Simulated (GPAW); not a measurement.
# LuP (Fm-3m) in GPAW: convergence with plane-wave cutoff (eV)

Aim: find how far plane-wave cutoff (eV) must go before the results for LuP settle, at LDA. This setting moves, with any that are tied to it; all else stays.

All numbers are computed with GPAW 26.7.0; they aren't measurements. Logs are shortened: lines on timing, memory, paths and dates and some standing lists are left out, and cuts for length are marked. The log counts tension as positive stress, the text compression.

## (1) The crystal as given

The structure is cubic, space group Fm-3m (No. 225). The conventional cell has a = 5.524 Å, b = 5.524 Å, c = 5.524 Å, α = 90.00°, β = 90.00°, γ = 90.00°. Around Lu (site symmetry m-3m) lie 6 P at 2.76 Å. P (site symmetry m-3m) has 6 Lu at 2.76 Å as nearest neighbours.

The cell comes from a database or a generator and needn't be the stable form of this composition.

## (2) With plane-wave cutoff (eV) 300

Input file run.py:

```python
from ase.dft.bandgap import bandgap
from ase.io import read, write
from ase.units import GPa
from gpaw import GPAW, PW

atoms = read('POSCAR')

calc = GPAW(mode=PW(300),
            xc='LDA',
            kpts={'size': (6, 6, 6), 'gamma': True},
            occupations={'name': 'fermi-dirac', 'width': 0.05},
            nbands=29,
            convergence={'density': 1e-05, 'energy': 1e-05},
            maxiter=100,
            txt='gpaw.txt')
atoms.calc = calc
energy = atoms.get_potential_energy()
forces = atoms.get_forces()
stress = atoms.get_stress()
calc.write('gs.gpw')
write('result.traj', atoms)
print(f'Energy: {energy:.6f} eV')
print('Forces (eV/A):')
print(forces.round(4))
print('Stress (GPa):', (stress / GPa).round(3))
print('Fermi level:', round(calc.get_fermi_level(), 4), 'eV')
print(f'Gap: {bandgap(calc)[0]:.4f} eV, direct: {bandgap(calc, direct=True)[0]:.4f} eV')
```

Input file POSCAR:

```
LuP
1.0
    0.0000000000      2.7618574834      2.7618574834
    2.7618574834      0.0000000000      2.7618574834
    2.7618574834      2.7618574834      0.0000000000
Lu P
1 1
Direct
    0.0000000000      0.0000000000      0.0000000000
    0.5000000000      0.5000000000      0.5000000000
```

Potentials or basis: the program's PAW data sets (release 1.2.1) made for this functional, pw.

Run with:

```
> OMP_NUM_THREADS=1 python run.py
```

gpaw.txt:

```text
__  _  _
 | _ |_)|_||  |
 |__||  | ||/\| - 26.7.0

Input parameters:
  mode=PW(ecut=300.0),
  convergence={'density': 1e-05, 'energy': 1e-05},
  kpts=MonkhorstPack(size=(6, 6, 6), gamma=True),
  maxiter=100,
  nbands=29,
  occupations=Occupations(name='fermi-dirac', width=0.05),
  xc=XC(name='LDA')

Diagonalizing LCAO Hamiltonian
Converting LCAO to pw mode

                P

       Lu

Atoms  # Å, Bohr magnetons
|   | symbol |        x |        y |        z |    initial magnetic moments |
|---|--------|----------|----------|----------|-----------------------------|
| 0 |     Lu | 0.000000 | 0.000000 | 0.000000 | ( 0.0000,  0.0000,  0.0000) |
| 1 |      P | 2.761857 | 2.761857 | 2.761857 | ( 0.0000,  0.0000,  0.0000) |

Unit cell  # Å
| periodic |        x |        y |        z |  lengths |    angles |
|----------|----------|----------|----------|----------|-----------|
|      yes | 0.000000 | 2.761857 | 2.761857 | 3.905856 | 60.000000 |
|      yes | 2.761857 | 0.000000 | 2.761857 | 3.905856 | 60.000000 |
|      yes | 2.761857 | 2.761857 | 0.000000 | 3.905856 | 60.000000 |

Number of symmetries: 48
Symmetry operations  # r_c * U_cc + t_c -> r_c
|    | kind |            matrix            |
|----|------|------------------------------|
|  0 |  σ   |  1, 0, 0,  1, 0,-1,  1,-1, 0 |
|  1 |  C2  |  1, 0, 0,  1,-1, 0,  1, 0,-1 |
|  2 |  E   |  1, 0, 0,  0, 1, 0,  0, 0, 1 |
|  3 |  σ   |  1, 0, 0,  0, 0, 1,  0, 1, 0 |
|  4 |  C4  |  1, 0,-1,  1, 0, 0,  1,-1, 0 |
|  5 |  S6  |  1, 0,-1,  1,-1, 0,  1, 0, 0 |
|  6 |  σ   |  1, 0,-1,  0, 1,-1,  0, 0,-1 |
|  7 |  C3  |  1, 0,-1,  0, 0,-1,  0, 1,-1 |
|  8 |  S6  |  1,-1, 0,  1, 0, 0,  1, 0,-1 |
|  9 |  C4  |  1,-1, 0,  1, 0,-1,  1, 0, 0 |
| 10 |  C3  |  1,-1, 0,  0,-1, 1,  0,-1, 0 |
| 11 |  σ   |  1,-1, 0,  0,-1, 0,  0,-1, 1 |
| 12 |  σ   |  0, 1, 0,  1, 0, 0,  0, 0, 1 |
| 13 |  C4  |  0, 1, 0,  0, 1,-1, -1, 1, 0 |
| 14 |  C3  |  0, 1, 0,  0, 0, 1,  1, 0, 0 |
| 15 |  S6  |  0, 1, 0, -1, 1, 0,  0, 1,-1 |
| 16 |  C2  |  0, 1,-1,  1, 0,-1,  0, 0,-1 |
| 17 |  σ   |  0, 1,-1,  0, 1, 0, -1, 1, 0 |
| 18 |  S4  |  0, 1,-1,  0, 0,-1,  1, 0,-1 |
| 19 |  C4  |  0, 1,-1, -1, 1, 0,  0, 1, 0 |
| 20 |  C3  |  0, 0, 1,  1, 0, 0,  0, 1, 0 |
| 21 |  σ   |  0, 0, 1,  0, 1, 0,  1, 0, 0 |
| 22 |  S6  |  0, 0, 1,  0,-1, 1, -1, 0, 1 |
| 23 |  C4  |  0, 0, 1, -1, 0, 1,  0,-1, 1 |
| 24 |  S4  |  0, 0,-1,  1, 0,-1,  0, 1,-1 |
| 25 |  C3  |  0, 0,-1,  0, 1,-1,  1, 0,-1 |
| 26 |  C2  |  0, 0,-1,  0,-1, 0, -1, 0, 0 |
| 27 |  S6  |  0, 0,-1, -1, 0, 0,  0,-1, 0 |
| 28 |  S4  |  0,-1, 1,  1,-1, 0,  0,-1, 0 |
| 29 |  C4  |  0,-1, 1,  0, 0, 1, -1, 0, 1 |
| 30 |  C2  |  0,-1, 1,  0,-1, 0,  1,-1, 0 |
| 31 |  σ   |  0,-1, 1, -1, 0, 1,  0, 0, 1 |
| 32 |  C3  |  0,-1, 0,  1,-1, 0,  0,-1, 1 |
| 33 |  S6  |  0,-1, 0,  0, 0,-1, -1, 0, 0 |
| 34 |  S4  |  0,-1, 0,  0,-1, 1,  1,-1, 0 |
| 35 |  C2  |  0,-1, 0, -1, 0, 0,  0, 0,-1 |
| 36 |  C2  | -1, 1, 0,  0, 1, 0,  0, 1,-1 |
| 37 |  S6  | -1, 1, 0,  0, 1,-1,  0, 1, 0 |
| 38 |  S4  | -1, 1, 0, -1, 0, 1, -1, 0, 0 |
| 39 |  C3  | -1, 1, 0, -1, 0, 0, -1, 0, 1 |
| 40 |  S6  | -1, 0, 1,  0, 0, 1,  0,-1, 1 |
| 41 |  C2  | -1, 0, 1,  0,-1, 1,  0, 0, 1 |
| 42 |  C3  | -1, 0, 1, -1, 1, 0, -1, 0, 0 |
| 43 |  S4  | -1, 0, 1, -1, 0, 0, -1, 1, 0 |
| 44 |  C2  | -1, 0, 0,  0, 0,-1,  0,-1, 0 |
| 45 |  i   | -1, 0, 0,  0,-1, 0,  0, 0,-1 |
| 46 |  σ   | -1, 0, 0, -1, 1, 0, -1, 0, 1 |
| 47 |  C2  | -1, 0, 0, -1, 0, 1, -1, 1, 0 |

BZ-sampling:
  Number of BZ points: 216
  Number of IBZ points: 16

  Monkhorst-Pack size: [6, 6, 6]
  Monkhorst-Pack shift: [0.08333333333333333, 0.08333333333333333, 0.08333333333333333]

K-points  # in reciprocal-cell coordinates
|     |                                coordinates |     weight |
|-----|--------------------------------------------|------------|
|   0 | (  0.00000000,   0.00000000,   0.00000000) | 0.00462963 |
|   1 | (  0.16666667,   0.16666667,   0.00000000) | 0.02777778 |
|   2 | (  0.16666667,   0.16666667,   0.16666667) | 0.03703704 |
|   3 | (  0.33333333,   0.16666667,   0.16666667) | 0.05555556 |
|   4 | (  0.33333333,   0.33333333,  -0.33333333) | 0.05555556 |
|   5 | (  0.33333333,   0.33333333,   0.00000000) | 0.02777778 |
|   6 | (  0.33333333,   0.33333333,   0.16666667) | 0.11111111 |
|   7 | (  0.33333333,   0.33333333,   0.33333333) | 0.03703704 |
|   8 | (  0.50000000,   0.33333333,  -0.33333333) | 0.11111111 |
|   9 | (  0.50000000,   0.33333333,  -0.16666667) | 0.05555556 |
| ... |                                            |            |
|  15 | (  0.50000000,   0.50000000,   0.50000000) | 0.01851852 |

Plane wave coefficients: 531
Cutoff: 300.0 eV

Spin-components: 1 (collinear spins)
Bands:           29
Projectors:      13
Spin-degeneracy: 2
Datatype:        complex128

Parallelization:
  kpt:    1
  domain: 1
  band:   1

Density:
  Valence electrons: 30.0
  Components: 1
  Grid points: [16 16 16]
  Charge: 0.0  # |e|

Potential:
  Grid points: [16 16 16]

species:
  Lu:
    name:    Lutetium
    Z:       71.0
    valence: 25
    core:    46
    charge:  0.0  # [|e|]
    compensation charges:
      type: gauss
      rc: 0.35  # [Å]
      lmax: 2
    cutoffs:
      filter: 1.17  # [Å]
      core: 1.59  # [Å]
    projectors
    | kind |    occ | energy [eV] | rcut [Å] |
    |------|--------|-------------|----------|
    |   5s |  2.000 |     -61.195 |    1.164 |
    |   6s |  2.000 |      -4.801 |    1.164 |
    |   5p |  6.000 |     -31.786 |    1.164 |
    |   6p |  0.000 |      -1.396 |    1.164 |
    |   5d |  1.000 |      -1.916 |    1.164 |
    |   4f | 14.000 |      -9.801 |    1.164 |
    |    d |        |      25.296 |    1.164 |
    |    f |        |      17.411 |    1.164 |

    Using partial waves for Lu as LCAO basis

  P:
    name:    Phosphorus
    Z:       15.0
    valence: 5
    core:    10
    charge:  0.0  # [|e|]
    compensation charges:
      type: gauss
      rc: 0.30  # [Å]
      lmax: 2
    cutoffs:
      filter: 1.69  # [Å]
      core: 1.81  # [Å]
    projectors
    | kind |    occ | energy [eV] | rcut [Å] |
    |------|--------|-------------|----------|
    |   3s |  2.000 |     -14.015 |    0.953 |
    |   3p |  3.000 |      -5.596 |    0.953 |
    |    s |        |      13.197 |    0.953 |
    |    p |        |      21.615 |    0.953 |
    |    d |        |       0.000 |    0.953 |

    Using partial waves for P as LCAO basis

Reference energy: -405319.764882  # eV

eigensolver:
  PPCG
  Converge bands: occupied
  niter=2

density mixing:
  MSR1-Mixer
  Pratt-step length: 0.05
  Maximum mixing coefficient: 0.75
  Old densities: 10
  SVD Regularization: 0.005
  Good broyden scale: 1.0
  Trust region scale: 1.0
  Backstep threshold: 4.0
  History deletion threshold: 6.0
  Fourier metric: weight=20.0, sigma=0.015

occupation numbers:
  Fermi-Dirac:
    width: 0.0500  # eV

poisson solver:
  ecut: 2400.0  # eV

xc functional:
  name: None

convergence criteria:
- Maximum integral of absolute [dens]ity change: 1e-05 electrons / valence electron
- Maximum [total energy] change in last 3 cyles: 1e-05 eV / valence electron
- Maximum integral of absolute [eigenst]ate change: 4e-08 eV^2 / valence electron
maximum number of iterations: 100

SCF iterations
|iter     | |      energy | eigst |  dens |
|---------|-|-------------|-------|-------|
|iter:   1| |  -14.042759 | -1.00 |       |
|iter:   2| |  -13.900544 | -3.12 | -1.30 |
|iter:   3| |  -13.476577 | -2.18 | -1.34 |
|iter:   4| |  -13.474524 | -4.23 | -1.92 |
|iter:   5| |  -13.474657 | -4.48 | -2.25 |
|iter:   6| |  -13.474647c| -6.49 | -3.52 |
|iter:   7| |  -13.474648c| -6.60 | -4.02 |
|iter:   8| |  -13.474647c| -7.36 | -4.42 |
|iter:   9| |  -13.474647c| -8.64c| -4.95 |
|iter:  10| |  -13.474647c| -9.08c| -5.50c|

Converged in 10 steps
Energy contributions relative to reference atoms: (reference = -405319.764882)

Energy contributions:
  Kinetic:          19.974545
  Coulomb:         -19.046802
  Zero:             -0.015547
  External:          0.000000
  Xc:              -14.384414
  Entropy:          -0.004858
  Spinorbit:         0.000000
  ----------------------------
  Free energy:     -13.477076
  Extrapolated:    -13.474647

dipole moment: (-25.321243, -25.321243, -25.321243)  # |e|*Ang

Fermi level: 7.796
Eigenvalues  # (at kpt = [0.000, 0.000, 0.000])
| band index |      eig [eV] | occ [0-2] |
|------------|---------------|-----------|
|          0 |       -47.711 |     2.000 |
|        ... |               |           |
|          4 |        -3.025 |     2.000 |
|          5 |         3.665 |     2.000 |
|          6 |         3.665 |     2.000 |
|          7 |         3.665 |     2.000 |
|          8 |         3.716 |     2.000 |
|          9 |         3.777 |     2.000 |
[... 8 lines left out ...]
|         18 |        10.402 |     0.000 |
|         19 |        10.402 |     0.000 |
|        ... |               |           |
|         28 |        27.019 |     0.000 |

No gap
No difference between direct/indirect transitions

Forces  # eV/Ang
|       x |        y |        z |
|---------|----------|----------|
| 0.00000 | -0.00000 | -0.00000 |  # Lu   0
| 0.00000 | -0.00000 | -0.00000 |  # P    1

Stress tensor  # eV/Ang^3
|        x |        y |        z |
|----------|----------|----------|
| 0.047196 | 0.000000 | 0.000000 |
| 0.000000 | 0.047196 | 0.000000 |
| 0.000000 | 0.000000 | 0.047196 |

# Writing to gs.gpw (mode='')
```

It took 7.7 s on 1 thread of Arm Neoverse V1, shared host; peak memory 0.14 GiB.

What came out:

```
Free energy            : -13.4771 eV
Pressure               : -7.6 GPa
Band gap on the k mesh : none (metal or under the smearing width)
```

## (3) With plane-wave cutoff (eV) 350

run.py: that of step 2 with these lines changed.

```diff
@@ -7,3 +7,3 @@
 
-calc = GPAW(mode=PW(300),
+calc = GPAW(mode=PW(350),
             xc='LDA',
```

POSCAR is that of step 2.

Potentials or basis: the program's PAW data sets (release 1.2.1) made for this functional, pw.

Run with:

```
> OMP_NUM_THREADS=1 python run.py
```

Run time: 11 s. Hardware: 1 thread of Arm Neoverse V1, shared host; peak memory 0.15 GiB.

Results:

| Property | Result |
| --- | --- |
| Free energy | -13.5717 eV |
| Pressure | -8.2 GPa |
| Band gap on the k mesh | none (metal or under the smearing width) |

## (4) With plane-wave cutoff (eV) 400

run.py: that of step 3 with these lines changed.

```diff
@@ -7,3 +7,3 @@
 
-calc = GPAW(mode=PW(350),
+calc = GPAW(mode=PW(400),
             xc='LDA',
```

POSCAR is that of step 3.

Run with:

```
> OMP_NUM_THREADS=1 python run.py
```

Run time: 10 s. Hardware: 1 thread of Arm Neoverse V1, shared host; peak memory 0.16 GiB.

What came out:

| Item | Value |
| --- | --- |
| Free energy | -13.6910 eV |
| Pressure | -8.5 GPa |
| Band gap on the k mesh | none (metal or under the smearing width) |

## (5) With plane-wave cutoff (eV) 500

run.py: that of step 4 with these lines changed.

```diff
@@ -7,3 +7,3 @@
 
-calc = GPAW(mode=PW(400),
+calc = GPAW(mode=PW(500),
             xc='LDA',
```

POSCAR is that of step 4.

Run with:

```
> OMP_NUM_THREADS=1 python run.py
```

Run time: 15 s. Hardware: 1 thread of Arm Neoverse V1, shared host; peak memory 0.16 GiB.

Results:

```
Free energy            : -13.8263 eV
Pressure               : -6.6 GPa
Band gap on the k mesh : none (metal or under the smearing width)
```

## (6) With plane-wave cutoff (eV) 600

run.py: that of step 5 with these lines changed.

```diff
@@ -7,3 +7,3 @@
 
-calc = GPAW(mode=PW(500),
+calc = GPAW(mode=PW(600),
             xc='LDA',
```

POSCAR is that of step 5.

Potentials or basis: the program's PAW data sets (release 1.2.1) made for this functional, pw.

Run with:

```
> OMP_NUM_THREADS=1 python run.py
```

Wall time 19 s (1 thread of Arm Neoverse V1, shared host); peak memory 0.18 GiB.

It converged, with:

| Item | Value |
| --- | --- |
| Free energy | -13.8396 eV |
| Pressure | -6.2 GPa |
| Band gap on the k mesh | none (metal or under the smearing width) |

## (7) With plane-wave cutoff (eV) 700

run.py: that of step 6 with these lines changed.

```diff
@@ -7,3 +7,3 @@
 
-calc = GPAW(mode=PW(600),
+calc = GPAW(mode=PW(700),
             xc='LDA',
```

POSCAR is that of step 6.

Run with:

```
> OMP_NUM_THREADS=1 python run.py
```

Run time: 20 s. Hardware: 1 thread of Arm Neoverse V1, shared host; peak memory 0.18 GiB.

It converged, with:

* Free energy: -13.8582 eV
* Pressure: -6.4 GPa
* Band gap on the k mesh: none (metal or under the smearing width)

## (8) With plane-wave cutoff (eV) 800

run.py: that of step 7 with these lines changed.

```diff
@@ -7,3 +7,3 @@
 
-calc = GPAW(mode=PW(700),
+calc = GPAW(mode=PW(800),
             xc='LDA',
```

POSCAR is that of step 7.

Run with:

```
> OMP_NUM_THREADS=1 python run.py
```

Wall time 26 s (1 thread of Arm Neoverse V1, shared host); peak memory 0.2 GiB.

Results (log left out):

- Free energy: -13.8700 eV
- Pressure: -6.1 GPa
- Band gap on the k mesh: none (metal or under the smearing width)

## (9) With plane-wave cutoff (eV) 1000

run.py: that of step 8 with these lines changed.

```diff
@@ -7,3 +7,3 @@
 
-calc = GPAW(mode=PW(800),
+calc = GPAW(mode=PW(1000),
             xc='LDA',
```

POSCAR is that of step 8.

Potentials or basis: the program's PAW data sets (release 1.2.1) made for this functional, pw.

Run with:

```
> OMP_NUM_THREADS=1 python run.py
```

Wall time 34 s (1 thread of Arm Neoverse V1, shared host); peak memory 0.23 GiB.

Results (log left out):

- Free energy: -13.8742 eV
- Pressure: -6.1 GPa
- Band gap on the k mesh: none (metal or under the smearing width)

## (10) With plane-wave cutoff (eV) 1200

run.py: that of step 9 with these lines changed.

```diff
@@ -7,3 +7,3 @@
 
-calc = GPAW(mode=PW(1000),
+calc = GPAW(mode=PW(1200),
             xc='LDA',
```

POSCAR is that of step 9.

Run with:

```
> OMP_NUM_THREADS=1 python run.py
```

Run time: 32 s. Hardware: 1 thread of Arm Neoverse V1, shared host; peak memory 0.26 GiB.

Results (log left out):

```
Free energy            : -13.8779 eV
Pressure               : -6.1 GPa
Band gap on the k mesh : none (metal or under the smearing width)
```

## (11) Summary

```
plane-wave cutoff (eV)  energy less the tightest run, at zero smearing (meV/atom)  pressure (GPa)  SCF cycles  CPU time (s)  peak memory (GiB)
                   300                                                     200.44           -7.56          10           7.7               0.14
                   350                                                     153.14           -8.22           9            11               0.15
                   400                                                      93.46           -8.47          10            10               0.16
                   500                                                      25.82           -6.61          10            15               0.16
                   600                                                      19.13           -6.24          10            19               0.18
                   700                                                       9.83           -6.41          10            20               0.18
                   800                                                       3.92           -6.14          10            26                0.2
                  1000                                                       1.83           -6.15          10            34               0.23
                  1200                                                       0.00           -6.06          10            32               0.26
```

Against the tightest run, the pressure stays within 0.1 GPa from 800 on. Not settled before the last step: the energy (to 1 meV/atom). The tightest run that finished is the yardstick and may itself not be fully converged.

Caveats: one-centre terms of the f shell are cut off.
